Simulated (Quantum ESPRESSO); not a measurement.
# NaTiO2 (R-3m) in Quantum ESPRESSO: notebook

One crystal, NaTiO2, is run at these levels: PBEsol, LDA; tasks: band structure, single point, equation of state.

All numbers are computed with Quantum ESPRESSO 7.5; they aren't measurements. Logs are shortened: lines on timing, memory, paths and dates and some standing lists are left out, and cuts for length are marked.

## Step 1: The structure

It takes space group R-3m (No. 166, trigonal). The conventional cell has a = 3.013 Å, b = 3.013 Å, c = 16.197 Å, α = 90.00°, β = 90.00°, γ = 120.00°. Around Ti (site symmetry -3m) lie 6 O at 2.07 Å. Na (site symmetry -3m) is surrounded by 6 O at 2.35 Å. Around O (site symmetry 3m) lie 3 Ti at 2.07 Å and 3 Na at 2.35 Å.

The cell comes from a database or a generator and needn't be the stable form of this composition.

## Step 2: Band structure, PBEsol

pw.in reads:

```
&CONTROL
  calculation = 'scf'
  prefix = 'pwscf'
  outdir = './tmp'
  pseudo_dir = './pseudo'
  tprnfor = .true.
  tstress = .true.
  disk_io = 'low'
/
&SYSTEM
  ibrav = 0
  celldm(1) = 8
  nat = 4
  ntyp = 3
  ecutwfc = 45
  ecutrho = 360
  nbnd = 24
  occupations = 'smearing'
  smearing = 'fd'
  degauss = 0.00367493
/
&ELECTRONS
  conv_thr = 8d-10
  electron_maxstep = 120
  mixing_beta = 0.5
/
ATOMIC_SPECIES
Ti    47.8670 ti_pbesol_v1.4.uspp.F.UPF
Na    22.9898 na_pbesol_v1.5.uspp.F.UPF
O     15.9990 o_pbesol_v1.2.uspp.F.UPF
CELL_PARAMETERS alat
  0.3558806527754   0.2054677906754   1.2753396637647
 -0.3558806527754   0.2054677906754   1.2753396637647
  0.0000000000000  -0.4109355813508   1.2753396637647
ATOMIC_POSITIONS crystal
Ti     0.5000000000    0.5000000000    0.5000000000
Na     0.0000000000    0.0000000000    0.0000000000
O      0.2361963900    0.2361963900    0.2361963900
O      0.7638036100    0.7638036100    0.7638036100
K_POINTS automatic
10 10 10 0 0 0
```

bands.in reads:

```
&CONTROL
  calculation = 'bands'
  prefix = 'pwscf'
  outdir = './tmp'
  pseudo_dir = './pseudo'
  disk_io = 'low'
  verbosity = 'high'
/
&SYSTEM
  ibrav = 0
  celldm(1) = 8
  nat = 4
  ntyp = 3
  ecutwfc = 45
  ecutrho = 360
  nbnd = 24
  occupations = 'smearing'
  smearing = 'fd'
  degauss = 0.00367493
/
&ELECTRONS
  conv_thr = 1d-08
  electron_maxstep = 120
  mixing_beta = 0.5
  diago_full_acc = .true.
  startingwfc = 'random'
/
ATOMIC_SPECIES
Ti    47.8670 ti_pbesol_v1.4.uspp.F.UPF
Na    22.9898 na_pbesol_v1.5.uspp.F.UPF
O     15.9990 o_pbesol_v1.2.uspp.F.UPF
CELL_PARAMETERS alat
  0.3558806527754   0.2054677906754   1.2753396637647
 -0.3558806527754   0.2054677906754   1.2753396637647
  0.0000000000000  -0.4109355813508   1.2753396637647
ATOMIC_POSITIONS crystal
Ti     0.5000000000    0.5000000000    0.5000000000
Na     0.0000000000    0.0000000000    0.0000000000
O      0.2361963900    0.2361963900    0.2361963900
O      0.7638036100    0.7638036100    0.7638036100
K_POINTS crystal
60
 0.0000000000  0.0000000000  0.0000000000 1
 0.0625000000  0.0000000000  0.0000000000 1
 0.1250000000  0.0000000000  0.0000000000 1
 0.1875000000  0.0000000000  0.0000000000 1
 0.2500000000  0.0000000000  0.0000000000 1
 0.3125000000  0.0000000000  0.0000000000 1
 0.3750000000  0.0000000000  0.0000000000 1
 0.4375000000  0.0000000000  0.0000000000 1
 0.5000000000  0.0000000000  0.0000000000 1
 0.5000000000  0.0367941174 -0.0367941174 1
 0.5000000000  0.0735882348 -0.0735882348 1
 0.5000000000  0.1103823523 -0.1103823523 1
 0.5000000000  0.1471764697 -0.1471764697 1
 0.5000000000  0.1839705871 -0.1839705871 1
 0.8160294129  0.5000000000  0.1839705871 1
 0.7844264716  0.5000000000  0.2155735284 1
 0.7528235303  0.5000000000  0.2471764697 1
 0.7212205890  0.5000000000  0.2787794110 1
 0.6896176477  0.5000000000  0.3103823523 1
 0.6580147064  0.5000000000  0.3419852936 1
 0.6264117652  0.5000000000  0.3735882348 1
 0.5948088239  0.5000000000  0.4051911761 1
 0.5632058826  0.5000000000  0.4367941174 1
 0.5316029413  0.5000000000  0.4683970587 1
 0.5000000000  0.5000000000  0.5000000000 1
 0.3750000000  0.3750000000  0.3750000000 1
 0.2500000000  0.2500000000  0.2500000000 1
 0.1250000000  0.1250000000  0.1250000000 1
 0.0000000000  0.0000000000  0.0000000000 1
 0.0310895721  0.0000000000 -0.0310895721 1
 0.0621791443  0.0000000000 -0.0621791443 1
 0.0932687164  0.0000000000 -0.0932687164 1
 0.1243582886  0.0000000000 -0.1243582886 1
 0.1554478607  0.0000000000 -0.1554478607 1
 0.1865374328  0.0000000000 -0.1865374328 1
 0.2176270050  0.0000000000 -0.2176270050 1
 0.2487165771  0.0000000000 -0.2487165771 1
 0.2798061493  0.0000000000 -0.2798061493 1
 0.3108957214  0.0000000000 -0.3108957214 1
 0.3419852936  0.0000000000 -0.3419852936 1
 0.6580147064  0.3419852936  0.0000000000 1
 0.6185110298  0.3814889702  0.0000000000 1
 0.5790073532  0.4209926468  0.0000000000 1
 0.5395036766  0.4604963234  0.0000000000 1
 0.5000000000  0.5000000000  0.0000000000 1
 0.6580147064  0.6580147064  0.1839705871 1
 0.6422132358  0.6422132358  0.2155735284 1
 0.6264117652  0.6264117652  0.2471764697 1
 0.6106102945  0.6106102945  0.2787794110 1
 0.5948088239  0.5948088239  0.3103823523 1
 0.5790073532  0.5790073532  0.3419852936 1
 0.5632058826  0.5632058826  0.3735882348 1
 0.5474044119  0.5474044119  0.4051911761 1
 0.5316029413  0.5316029413  0.4367941174 1
 0.5158014706  0.5158014706  0.4683970587 1
 0.5000000000  0.5000000000  0.5000000000 1
 0.5000000000  0.0000000000  0.0000000000 1
 0.6053431376  0.1139950979  0.1139950979 1
 0.7106862753  0.2279901957  0.2279901957 1
 0.8160294129  0.3419852936  0.3419852936 1
```

Potentials or basis: GBRV 1.5 PBEsol.

The run is started by

```console
$ OMP_NUM_THREADS=1 mpirun -n 2 pw.x -nk 2 -in pw.in > pw.out
$ OMP_NUM_THREADS=1 mpirun -n 2 pw.x -nk 2 -in bands.in > bands.out
```

pw.out:

```text
This program is part of the open-source Quantum ESPRESSO suite
     for quantum simulation of materials; please cite
         "P. Giannozzi et al., J. Phys.:Condens. Matter 21 395502 (2009);
         "P. Giannozzi et al., J. Phys.:Condens. Matter 29 465901 (2017);
         "P. Giannozzi et al., J. Chem. Phys. 152 154105 (2020);
     in publications or presentations arising from this work. More details at

     Message from routine setup:
     using ibrav=0 with symmetry is DISCOURAGED, use correct ibrav instead

     K-points division:     npool     =       2
     Subspace diagonalization in iterative solution of the eigenvalue problem:
     a serial algorithm will be used

     G-vector sticks info
     --------------------
     sticks:   dense  smooth     PW     G-vecs:    dense   smooth      PW
     Sum        1691     841    287                33025    11647    2335

     Using Slab Decomposition

     bravais-lattice index     =            0
     lattice parameter (alat)  =       8.0000  a.u.
     unit-cell volume          =     286.4806 (a.u.)^3
     number of atoms/cell      =            4
     number of atomic types    =            3
     number of electrons       =        33.00
     number of Kohn-Sham states=           24
     kinetic-energy cutoff     =      45.0000  Ry
     charge density cutoff     =     360.0000  Ry
     scf convergence threshold =      8.0E-10
     mixing beta               =       0.5000
     number of iterations used =            8  plain     mixing
     Exchange-correlation= SLA  PW   PSX  PSC
                           (   1   4  10   8   0   0   0)

     celldm(1)=   8.000000  celldm(2)=   0.000000  celldm(3)=   0.000000
     celldm(4)=   0.000000  celldm(5)=   0.000000  celldm(6)=   0.000000

     crystal axes: (cart. coord. in units of alat)
               a(1) = (   0.355881   0.205468   1.275340 )
               a(2) = (  -0.355881   0.205468   1.275340 )
               a(3) = (   0.000000  -0.410936   1.275340 )

     reciprocal axes: (cart. coord. in units 2 pi/alat)
               b(1) = (  1.404965  0.811157  0.261368 )
               b(2) = ( -1.404965  0.811157  0.261368 )
               b(3) = (  0.000000 -1.622314  0.261368 )

     PseudoPot. # 1 for Ti read from file:
     ti_pbesol_v1.4.uspp.F.UPF
     Pseudo is Ultrasoft + core correction, Zval = 12.0
     Generated by new atomic code, or converted to UPF format
     Using radial grid of  851 points,  6 beta functions with:
                l(1) =   0
                l(2) =   0
                l(3) =   1
                l(4) =   1
                l(5) =   2
                l(6) =   2
     Q(r) pseudized with  6 coefficients,  rinner =    1.000   1.000   1.000
                                                       1.000   1.000

     PseudoPot. # 2 for Na read from file:
     na_pbesol_v1.5.uspp.F.UPF
     Pseudo is Ultrasoft, Zval =  9.0
     Generated by new atomic code, or converted to UPF format
     Using radial grid of  819 points,  5 beta functions with:
                l(1) =   0
                l(2) =   0
                l(3) =   1
                l(4) =   1
                l(5) =   2
     Q(r) pseudized with  8 coefficients,  rinner =    1.250   1.250   1.250
                                                       1.250   1.250

     PseudoPot. # 3 for O  read from file:
     o_pbesol_v1.2.uspp.F.UPF
     Pseudo is Ultrasoft + core correction, Zval =  6.0
     Generated by new atomic code, or converted to UPF format
     Using radial grid of  737 points,  5 beta functions with:
                l(1) =   0
                l(2) =   0
                l(3) =   1
                l(4) =   1
                l(5) =   2
     Q(r) pseudized with  8 coefficients,  rinner =    0.900   0.900   0.900
                                                       0.900   0.900

     atomic species   valence    mass     pseudopotential
     Ti               12.00    47.86700     Ti( 1.00)
     Na                9.00    22.98980     Na( 1.00)
     O                 6.00    15.99900     O ( 1.00)

     12 Sym. Ops., with inversion, found

   Cartesian axes

     site n.     atom                  positions (alat units)
         1        Ti     tau(   1) = (   0.0000000   0.0000000   1.9130095  )
         2        Na     tau(   2) = (   0.0000000   0.0000000   0.0000000  )
         3        O      tau(   3) = (  -0.0000000  -0.0000000   0.9036919  )
         4        O      tau(   4) = (  -0.0000000   0.0000000   2.9223271  )

     number of k points=   116  Fermi-Dirac smearing, width (Ry)=  0.0037

     Number of k-points >= 100: set verbosity='high' to print them.

     Dense  grid:    33025 G-vectors     FFT dimensions: (  72,  72,  72)

     Smooth grid:    11647 G-vectors     FFT dimensions: (  45,  45,  45)

     Check: negative core charge=   -0.000010

     Initial potential from superposition of free atoms

     starting charge      31.9935, renormalised to      33.0000

     negative rho (up, down):  9.947E-04 0.000E+00
     Starting wfcs are   23 randomized atomic wfcs +    1 random wfcs

     Self-consistent Calculation

     iteration #  1     ecut=    45.00 Ry     beta= 0.50
     Davidson diagonalization with overlap
     ethr =  1.00E-02,  avg # of iterations =  5.0

     negative rho (up, down):  8.725E-04 0.000E+00

     total energy              =    -279.07484335 Ry
     estimated scf accuracy    <       0.57929115 Ry

     iteration #  2     ecut=    45.00 Ry     beta= 0.50
     Davidson diagonalization with overlap
     ethr =  1.76E-03,  avg # of iterations =  2.4

     negative rho (up, down):  7.487E-04 0.000E+00

     total energy              =    -279.19026022 Ry
     estimated scf accuracy    <       0.08595480 Ry

     iteration #  3     ecut=    45.00 Ry     beta= 0.50
     Davidson diagonalization with overlap
     ethr =  2.60E-04,  avg # of iterations =  2.4

     negative rho (up, down):  7.692E-04 0.000E+00

     total energy              =    -279.20487685 Ry
     estimated scf accuracy    <       0.04657424 Ry

     iteration #  4     ecut=    45.00 Ry     beta= 0.50
     Davidson diagonalization with overlap
     ethr =  1.41E-04,  avg # of iterations =  1.9

     negative rho (up, down):  7.088E-04 0.000E+00

     total energy              =    -279.21205927 Ry
     estimated scf accuracy    <       0.00267976 Ry

     iteration #  5     ecut=    45.00 Ry     beta= 0.50
     Davidson diagonalization with overlap
     ethr =  8.12E-06,  avg # of iterations =  3.4

     negative rho (up, down):  6.915E-04 0.000E+00

     total energy              =    -279.21228651 Ry
     estimated scf accuracy    <       0.00008988 Ry

     iteration #  6     ecut=    45.00 Ry     beta= 0.50
     Davidson diagonalization with overlap
     ethr =  2.72E-07,  avg # of iterations =  2.3

     negative rho (up, down):  6.860E-04 0.000E+00

     total energy              =    -279.21229383 Ry
     estimated scf accuracy    <       0.00000627 Ry

     iteration #  7     ecut=    45.00 Ry     beta= 0.50
     Davidson diagonalization with overlap
     ethr =  1.90E-08,  avg # of iterations =  2.0

     negative rho (up, down):  6.855E-04 0.000E+00

     total energy              =    -279.21229448 Ry
     estimated scf accuracy    <       0.00000016 Ry

     iteration #  8     ecut=    45.00 Ry     beta= 0.50
     Davidson diagonalization with overlap
     ethr =  4.98E-10,  avg # of iterations =  2.2

     negative rho (up, down):  6.853E-04 0.000E+00

     total energy              =    -279.21229452 Ry
     estimated scf accuracy    <       0.00000001 Ry

     iteration #  9     ecut=    45.00 Ry     beta= 0.50
     Davidson diagonalization with overlap
     ethr =  3.03E-11,  avg # of iterations =  2.0

     negative rho (up, down):  6.853E-04 0.000E+00

     total energy              =    -279.21229452 Ry
     estimated scf accuracy    <          1.4E-09 Ry

     iteration # 10     ecut=    45.00 Ry     beta= 0.50
     Davidson diagonalization with overlap
     ethr =  4.33E-12,  avg # of iterations =  2.5

     negative rho (up, down):  6.853E-04 0.000E+00

     End of self-consistent calculation

     Number of k-points >= 100: set verbosity='high' to print the bands.

     the Fermi energy is    11.5682 ev

!    total energy              =    -279.21229453 Ry
     estimated scf accuracy    <          1.7E-10 Ry
     smearing contrib. (-TS)   =      -0.00143573 Ry
     internal energy E=F+TS    =    -279.21085880 Ry

     The total energy is F=E-TS. E is the sum of the following terms:
     one-electron contribution =    -115.16426115 Ry
     hartree contribution      =      73.36439492 Ry
     xc contribution           =     -46.60770828 Ry
     ewald contribution        =    -190.80328428 Ry

     convergence has been achieved in  10 iterations

     negative rho (up, down):  6.853E-04 0.000E+00

     Forces acting on atoms (cartesian axes, Ry/au):

     atom    1 type  1   force =     0.00000000    0.00000000   -0.00000000
     atom    2 type  2   force =     0.00000000    0.00000000    0.00000000
     atom    3 type  3   force =     0.00000000    0.00000000   -0.00207880
     atom    4 type  3   force =    -0.00000000    0.00000000    0.00207880

     Total force =     0.002940     Total SCF correction =     0.000011

     Computing stress (Cartesian axis) and pressure

     negative rho (up, down):  6.853E-04 0.000E+00
          total   stress  (Ry/bohr**3)                   (kbar)     P=      -33.22
  -0.00039124  -0.00000000  -0.00000000          -57.55       -0.00       -0.00
   0.00000000  -0.00039124   0.00000000            0.00      -57.55        0.00
   0.00000000   0.00000000   0.00010508            0.00        0.00       15.46

=------------------------------------------------------------------------------=
   JOB DONE.
=------------------------------------------------------------------------------=
```

Wall time 96 s (2 MPI ranks of Arm Neoverse V2, shared host); peak memory 0.36 GiB.

Results:

| Quantity | Value |
| --- | --- |
| Free energy | -3798.8768 eV |
| Pressure | -3.3 GPa |
| Largest force | 0.053 eV/Å |
| Band gap on the k mesh | none (metal or under the smearing width) |

Forces on the atoms (eV/Å):
```
Ti   0.000  0.000  0.000
Na   0.000  0.000  0.000
O    0.000  0.000 -0.053
O    0.000  0.000  0.053
```

Stress tensor (GPa, compression positive):
```
-5.76  0.00  0.00
 0.00 -5.76  0.00
 0.00  0.00  1.55
```

Levels at the corners of the path, in eV from the Fermi level:
| point | band 14 | band 15 | band 16 | band 17 | band 18 | band 19 |
| --- | --- | --- | --- | --- | --- | --- |
| Γ | -4.22 | -3.77 | -3.77 | 0.16 | 0.16 | 0.79 |
| L | -5.71 | -4.98 | -4.57 | -0.49 | 1.43 | 1.49 |
| B1 | -5.53 | -5.35 | -5.00 | 0.52 | 0.90 | 1.11 |
| B | -5.53 | -5.35 | -5.00 | 0.52 | 0.90 | 1.11 |
| Z | -5.49 | -3.84 | -3.84 | 0.17 | 0.17 | 0.84 |
| Γ | -4.22 | -3.77 | -3.77 | 0.16 | 0.16 | 0.79 |
| X | -5.48 | -5.38 | -5.03 | 0.54 | 0.98 | 1.02 |
| Q | -5.48 | -5.38 | -5.03 | 0.54 | 0.98 | 1.02 |
| F | -5.59 | -4.73 | -4.58 | -0.76 | 1.43 | 1.51 |
| P1 | -5.62 | -4.76 | -4.57 | -0.70 | 1.43 | 1.48 |
| Z | -5.49 | -3.84 | -3.84 | 0.17 | 0.17 | 0.84 |
| L | -5.71 | -4.98 | -4.57 | -0.49 | 1.43 | 1.49 |
| P | -5.62 | -4.76 | -4.57 | -0.70 | 1.43 | 1.48 |

Caveat: an odd number of electrons without spin polarisation forces a metal; a magnetic or distorted state may lie lower; semilocal functionals often make such compounds metallic where correlation or magnetic order opens a gap, which also shifts bond lengths.

(Continued in part 2 of 2.)
